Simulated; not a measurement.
**Tl2S with Te replacing S — gradients around a point defect**

Defect: Te replacing S, neutral cell, 27 atoms; a cell of Tl2S (space group R3) built from a COD entry, with the ions relaxed around the defect (PBE).

Space group R3:H (No. 146); a = 12.1500, c = 18.1900 Å, γ = 120.00°.

```csv
site,Wyckoff,site symmetry,x,y,z
Tl1,9b,1,0.4435,0.8555,0.6001
Tl4,9b,1,0.8089,0.5804,0.5706
Tl7,9b,1,0.1610,0.2824,0.5575
Tl10,9b,1,0.5871,0.7765,0.7804
Tl13,9b,1,0.2013,0.0806,0.4183
Tl16,9b,1,0.1886,0.0730,0.7435
S19,3a,3.,0.0000,0.0000,0.0593
S20,3a,3.,0.0000,0.0000,0.3017
Te,3a,3.,0.0000,0.0000,0.6002
S22,9b,1,0.6650,0.9930,0.3603
S25,9b,1,0.3325,0.9926,0.6507
```

One atom of each set is listed; the run and its k-mesh use a cell of 27 atoms with edges of 9.27, 9.27, 9.27 Å.

Method: Kohn–Sham DFT, PBE, plane waves and PAW, scalar-relativistic, 420 eV cutoff, Γ-centred 2×2×2 k-points, Fermi–Dirac smearing 0.01 eV.

C_Q = eQV_zz/h, which is 24.18 MHz for Q = 1 b and V_zz = 10²¹ V/m²; η = (V_xx − V_yy)/V_zz.

Moments used: Q(33S) = -69.40 mb. A dash for C_Q marks nuclei without such a moment.

The last gradient column comes from a run on the pure host: its own cell of 27 atoms at the same lattice, PBE, 3×3×3 k-points, ions relaxed with PBE. Small differences can come from the two k-meshes.

Problem. What gradients do the nuclei at and around the defect feel?

Solution. The run is not spin-polarised.

```csv
site,atoms alike,distance (Å),to the next image (Å),V_zz (10²¹ V/m²),η,C_Q (MHz),V_zz (η) in the pure host
Te,1,0.00,9.27,-0.33,0.00,–,S -0.88 (0.00)
Tl7,3,3.08,6.66,14.88,0.70,–,12.04 (0.62)
Tl16,3,3.29,6.11,-11.37,0.54,–,-12.65 (0.64)
Tl13,3,3.94,6.60,-9.90,0.78,–,-11.80 (0.72)
S25,3,4.19,6.58,1.78,0.89,-2.99,-1.47 (0.27)
S22,3,4.34,5.94,-1.52,0.78,2.56,-1.85 (0.41)
Tl1,3,6.08,6.38,-17.78,0.23,–,-12.97 (0.48)
S19,1,7.38,7.38,-1.48,0.00,2.49,-1.34 (0.00)
```

The nearest sites are listed, then the nearest (where missing) and the farthest of each element: 8 of 11 sites, with |V_zz| up to 11.46 on the others.

Against the pure host, among the host's own atoms, the gradient tensor moves most on Tl1 at 6.08 Å, by 7.05 along its most changed direction (V_zz from -12.97 to -17.78); on S19, the farthest listed (7.38 Å), it moves by 0.15. On S25 the largest value lies along another axis than in the host, so the two V_zz can't be compared directly.

The impurity has 6 Tl at 3.08–3.29 Å. It stands 0.7 Å off the host's site.

The defect repeats with the cell of 27 atoms, so it feels its images. Tl1 and S19 lie about as near to a second image as to the first, so V_zz and η there (zeros too) aren't those beside a lone defect. The relaxation keeps the site symmetry 3 of the start, so the impurity can move only along its axis; a start off the site could end lower. Spin–orbit coupling is left out, which by the program's warning shifts gradients at and beside heavy atoms such as Tl by some per cent, and by up to a factor of two. With a gap of 1.0 eV on this mesh, small gradients can still move by 0.1 × 10²¹ V/m² or more as the k-mesh gets denser. Where η is near 1 the sign of V_zz means little.

Time and hardware: of two timed runs behind this (inputs of 27 atoms), the shorter needed 2.9 min of wall time and the longer 4.8 min, on 1 to 4 threads of Arm Neoverse N1 or Arm Neoverse V1. Launch command of the longer: `dft run input.yaml --threads 1 --pin off --max-ram 3072MiB --backend cpu --events-out ev --progress --plain --runs-dir out`. The machines were shared, and the program was a development build.
